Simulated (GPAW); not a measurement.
A run of GPAW 26.7.0 is set up as follows.

run.py

```python
from ase import Atoms
from ase.eos import EquationOfState
from ase.io import Trajectory
from ase.units import GPa
from ase.parallel import parprint
from gpaw import GPAW, PW

atoms = Atoms(['Cd', 'O', 'O'],
              cell=[[3.4762295762, 0.0, 0.0],
                    [-1.7381147881, 3.0105031223, 0.0],
                    [0.0, 0.0, 4.148076]],
              scaled_positions=[[0.0, 0.0, 0.0],
                                [0.3333333333, 0.6666666667, 0.244219],
                                [0.6666666667, 0.3333333333, 0.755781]],
              pbc=True)

traj = Trajectory('eos.traj', 'w')
volumes, energies = [], []
for x in [0.94, 0.96, 0.98, 1.0, 1.02, 1.04, 1.06]:
    a = atoms.copy()
    a.set_cell(atoms.cell * x**(1 / 3), scale_atoms=True)
    calc = GPAW(mode=PW(800),
                xc='MGGA_X_R2SCAN+MGGA_C_R2SCAN',
                kpts={'size': (7, 7, 5), 'gamma': True},
                occupations={'name': 'fermi-dirac', 'width': 0.05},
                nbands=22,
                convergence={'density': 1e-05, 'energy': 1e-05},
                maxiter=150,
                txt=f'eos-{x:.2f}.txt')
    a.calc = calc
    energies.append(a.get_potential_energy(force_consistent=True))
    volumes.append(a.get_volume())
    p = -a.get_stress()[:3].mean() / GPa
    calc.write(f'eos-{x:.2f}.gpw')
    traj.write(a)
    parprint(f'{x:.2f} {volumes[-1]:10.4f} A^3 {energies[-1]:14.6f} eV {p:9.3f} GPa', flush=True)

v0, e0, B = EquationOfState(volumes, energies, eos='birchmurnaghan').fit()
parprint(f'V0 = {v0:.4f} A^3, E0 = {e0:.6f} eV, B0 = {B / GPa:.2f} GPa')
```

Potentials or basis: GPAW PAW data sets (gpaw-data 1.2.1), pw.

Command:

```sh
$ OMP_NUM_THREADS=1 mpirun -n 4 gpaw python run.py
```

Question: Estimate the bulk modulus at fixed shape and positions.

Answer: 121 GPa (rough).

Question: Predict the equilibrium volume.

Answer: 12.95 Å³/atom (rough: see the caveat).

Energy against volume, from the lowest point:
```
volume (Å³/atom)  energy (meV/atom)
          13.602               0.00
          13.891              11.12
          14.181              25.31
          14.470              42.22
          14.760              61.38
          15.049              82.54
          15.338             105.45
```

Caveat: the minimum lies near or beyond the end of the volumes run; the cell was scaled at fixed shape and fractional positions, which overstates the stiffness of a crystal with free parameters, most of all of layers and chains; the PAW data sets were made with another functional, which shifts forces and pressure a little.

Run time: the r2SCAN equation of state behind this (3 atoms in its input) took 2.7 min (wall time) on 4 MPI ranks of Arm Neoverse V2. The host was shared with other jobs.
